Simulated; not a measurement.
Computed with an electronic-structure code, DFT PBE, scalar-relativistic, plane waves, PAW. Settings: cutoff 420 eV, Γ-centred meshes spaced at most about 0.3 Å⁻¹, and about 0.25 Å⁻¹ or finer for metals (2π included), Gaussian smearing. Spin is collinear.

Each guess is relaxed in cell and atoms at zero pressure, on a coarse mesh first where it starts far from rest and then on a converged one. The steps can't lower the symmetry of the start, but it can rise. Energies are static (0 K, no zero-point motion).

Two unrelaxed guesses for MnSiIr:

A. (collinear spin from parallel moments)

```xyz
3
Lattice="3.1023 0.0000 0.0000 0.0000 3.1023 0.0000 0.0000 0.0000 4.3899" Properties=species:S:1:pos:R:3 pbc="T T T"
Mn    1.5512    1.5512    0.0000
Si    0.0000    0.0000    0.0000
Ir    1.5512    1.5512    2.1949
```

B. (collinear spin from parallel moments)

```xyz
3
Lattice="2.6143 0.0000 0.0000 0.0000 3.8214 0.0000 0.0000 0.0000 4.6354" Properties=species:S:1:pos:R:3 pbc="T T T"
Mn    0.0000    1.9107    0.0000
Si    1.3072    0.0000    2.3177
Ir    0.0000    1.9107    2.3177
```

Question: Which guess leads to the lower structure, and by how much?

Answer: B ends lower, by 0.66 eV/atom. A: P4/mmm at 14.1 Å³/atom → P4/mmm at 15.6 Å³/atom; B: Pmmm at 15.4 Å³/atom → Pmmm at 18.6 Å³/atom. Counting Si atoms around Ir and Mn (those within 1.25 times the shortest such distance or 1.15 times the sum of covalent radii, 1.27 where that leaves under three; the shortest distance is added where it exceeds 1.18 times the sum of covalent radii), the end of A has Mn 4, Ir 8 from 3.2 Å and the end of B has Mn 8 from 3.5 Å, Ir 4. End of A. Conventional cell: a = 3.170 Å, c = 4.662 Å. Around Mn lie 4 Si at 2.24 Å and 2 Ir at 2.33 Å; Si has 4 Mn at 2.24 Å; Ir has 2 Mn at 2.33 Å. End of B. Conventional cell: a = 2.755 Å, b = 3.940 Å, c = 5.143 Å. Around Mn lie 2 Ir at 2.57 Å and 2 Mn at 2.76 Å; Si has 4 Ir at 2.40 Å and 2 Si at 2.76 Å; around Ir lie 4 Si at 2.40 Å, 2 Mn at 2.57 Å and 2 Ir at 2.76 Å.

Ends held by symmetry can be saddle points. Neither end is the lowest form computed: that has space group Pnma (No. 62), is reached from a Materials Project cell and lies 0.75 eV/atom below the better end. Even the lowest of the cells shown lies +0.23 eV/atom against the elements. These runs have no spin–orbit coupling, which can matter for Ir. Another magnetic order may lie lower. Some structure types and database cells were kept out of the candidates from the start, so a known form may be missing.
